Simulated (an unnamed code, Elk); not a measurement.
# Tc by two all-electron programs

```yaml
crystal:
  lattice:
    - [0.00000, 1.95000, 1.95000]
    - [1.95000, 0.00000, 1.95000]
    - [1.95000, 1.95000, 0.00000]
  atoms:
    - { symbol: Tc, position: [0.00000, 0.00000, 0.00000] }
```

The conventional cell has a = 3.900 Å, b = 3.900 Å, c = 3.900 Å, α = 90.00°, β = 90.00°, γ = 90.00°. Around Tc (atom 1) lie 12 Tc at 2.76 Å.

The geometry is COD entry 1534910, unchecked; take it as a test cell.

Levels of theory: DFT, PBE, all-electron LAPW, scalar-relativistic (unnamed code); DFT, PBE, all-electron APW+lo, Dirac cores, scalar-relativistic bands (Elk 11.2.3 with local patches).

For LAPW: a Γ-centred 18×18×18 k mesh, Fermi–Dirac smearing of 0.03 eV, basis error target 0.25 meV/atom, no spin polarisation. Elk uses a Γ-centred 13×13×13 k mesh, Fermi–Dirac smearing of 0.0544 eV, R·Kmax = 8 on the mean sphere radius, lmax = 10.

Levels are in eV from the Fermi level of each run, named by the unnamed code's filling and matched by band index.

(1) Give the gap or its absence and band levels at some symmetry points as each program finds them.

(2) How closely do the listed levels (all under 8 eV) agree, and where least?

Results:

(1) Gap: none: with an odd electron count and no spin polarisation the bands can't all be full, a metal in this set-up (spin order or a larger cell could open a gap).
```tsv
quantity	unnamed code	Elk	difference
highest filled level at X (0.500, 0.000, 0.500)	-5.097	-5.106	-0.009
lowest empty level at X (0.500, 0.000, 0.500)	2.683	2.683	0.000
third empty level at X (0.500, 0.000, 0.500)	3.281	3.281	0.000
third level below zero at L (0.500, 0.500, 0.500)	-5.339	-5.352	-0.013
highest filled level at L (0.500, 0.500, 0.500)	-1.861	-1.870	-0.009
lowest empty level at L (0.500, 0.500, 0.500)	1.207	1.198	-0.009
third empty level at L (0.500, 0.500, 0.500)	2.735	2.730	-0.005
third level below zero at U (0.625, 0.250, 0.625)	-4.722	-4.733	-0.011
highest filled level at U (0.625, 0.250, 0.625)	-0.737	-0.742	-0.005
lowest empty level at U (0.625, 0.250, 0.625)	1.038	1.038	0.000
```

(2) On average within 6 meV; the largest difference is 13 meV, for the third level below zero at L (0.500, 0.500, 0.500). Mesh, smearing or basis can differ between the runs, so the differences give a measure of numerical error and don't rank the programs.

Wall times: unnamed code, 24 s on one thread of Arm Neoverse V1. Some hosts were shared with other jobs. The unnamed code was a development build.
